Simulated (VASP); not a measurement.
This VASP 6.6.1 run on EuSe needs a look.

Contents of INCAR:

```
PREC = Accurate
ENCUT = 520
EDIFF = 1E-7
ISMEAR = 0
SIGMA = 0.1
LREAL = False
LASPH = True
NELM = 62
ALGO = Damped
ISIF = 2
LWAVE = False
LCHARG = False
MAGMOM = 7 0 0 0 0 0
LORBIT = 11
LSORBIT = True
GGA_COMPAT = False
LORBMOM = True
LMAXMIX = 6
GGA = 91
NBANDS = 26
TIME = 8.0
```

The input KPOINTS:

```
Automatic mesh
0
Gamma
  6 6 6
```

File POSCAR:

```
EuSe
1.0
    0.0000000000      3.0955000000      3.0955000000
    3.0955000000      0.0000000000      3.0955000000
    3.0955000000      3.0955000000      0.0000000000
Eu Se
1 1
Cartesian
    0.0000000000      0.0000000000      0.0000000000
    3.0955000000      3.0955000000      3.0955000000
```

File KPOINTS_OPT:

```
path GXWKGLUWLK,UX
10
line-mode
reciprocal
 0.0000000000  0.0000000000  0.0000000000  G
 0.5000000000  0.0000000000  0.5000000000  X

 0.5000000000  0.0000000000  0.5000000000  X
 0.5000000000  0.2500000000  0.7500000000  W

 0.5000000000  0.2500000000  0.7500000000  W
 0.3750000000  0.3750000000  0.7500000000  K

 0.3750000000  0.3750000000  0.7500000000  K
 0.0000000000  0.0000000000  0.0000000000  G

 0.0000000000  0.0000000000  0.0000000000  G
 0.5000000000  0.5000000000  0.5000000000  L

 0.5000000000  0.5000000000  0.5000000000  L
 0.6250000000  0.2500000000  0.6250000000  U

 0.6250000000  0.2500000000  0.6250000000  U
 0.5000000000  0.2500000000  0.7500000000  W

 0.5000000000  0.2500000000  0.7500000000  W
 0.5000000000  0.5000000000  0.5000000000  L

 0.5000000000  0.5000000000  0.5000000000  L
 0.3750000000  0.3750000000  0.7500000000  K

 0.6250000000  0.2500000000  0.6250000000  U
 0.5000000000  0.0000000000  0.5000000000  X
```

Potentials or basis: VASP PAW PBE potentials, release 64 (Eu_2, Se), 4f in core.

The run is started by

```bash
$ cat potpaw_PBE.64/Eu_2/POTCAR potpaw_PBE.64/Se/POTCAR > POTCAR
$ mpirun -np 1 vasp_ncl > vasp.out
```

OUTCAR:

```text
PREC = Accurate
   ENCUT = 520
   EDIFF = 1E-7
   ISMEAR = 0
   LREAL = False
   LASPH = True
   NELM = 62
   ISIF = 2
   LORBIT = 11
   LSORBIT = True
   GGA = 91

 ion  position               nearest neighbor table
   1  0.000  0.000  0.000-   2 3.10   2 3.10   2 3.10   2 3.10   2 3.10   2 3.10
   2  0.500  0.500  0.500-   1 3.10   1 3.10   1 3.10   1 3.10   1 3.10   1 3.10

  LATTYP: Found a face centered cubic cell.
 ALAT       =     6.1910000000
[... 238 lines left out ...]
tot         -0.000   0.000   0.000  -0.000

  FORCE on cell =-STRESS in cart. coord.  units (eV):
  Direction    XX          YY          ZZ          XY          YZ          ZX
  --------------------------------------------------------------------------------------
  -------------------------------------------------------------------------------------
  Total        0.5023134      1.0567309      1.0567309      0.0000000     -0.0365183      0.0000000
  in kB       13.5663476     28.5399082     28.5399082      0.0000000     -0.9862756      0.0000000
  external PRESSURE =      23.5487214 kB  Pullay stress =       0.0000000 kB

 VOLUME and BASIS-vectors are now :
 -----------------------------------------------------------------------------
  energy-cutoff  :      520.00
  volume of cell :       59.32
      direct lattice vectors                 reciprocal lattice vectors
     0.000000000  3.095500000  3.095500000    -0.161524794  0.161524794  0.161524794
     3.095500000  0.000000000  3.095500000     0.161524794 -0.161524794  0.161524794
     3.095500000  3.095500000  0.000000000     0.161524794  0.161524794 -0.161524794

 POSITION                                       TOTAL-FORCE (eV/Angst)
 -----------------------------------------------------------------------------------
      0.00000      0.00000      0.00000         0.000000      0.000000      0.000000
      3.09550      3.09550      3.09550         0.000000      0.000000     -0.000000
 -----------------------------------------------------------------------------------
    total drift:                               -0.000000      0.000000      0.000000

  FREE ENERGIE OF THE ION-ELECTRON SYSTEM (eV)
  ---------------------------------------------------
  free  energy   TOTEN  =       173.5967574575 eV

  energy  without entropy=      173.5967574575  energy(sigma->0) =      173.59675746
```

On the terminal:

```text
POSCAR found type information on POSCAR EuSe
 POSCAR found :  2 types and       2 ions
[... 37 lines left out ...]
 Start KPOINTS_OPT (optional k-point list driver)
k-point batch [1-36\100]
```

Question: Diagnose the run.

Answer: The run was cut off at its time limit. The input holds a flaw that was put in on purpose: damping step far too long (ALGO = Damped; TIME = 8).

Time and hardware: the PW91 band structure with spin-orbit coupling behind this (2 atoms in its input) was stopped at its time limit after 6 min of wall time on one MPI rank of Intel Xeon 6975P-C (Granite Rapids). The host was shared with other jobs.
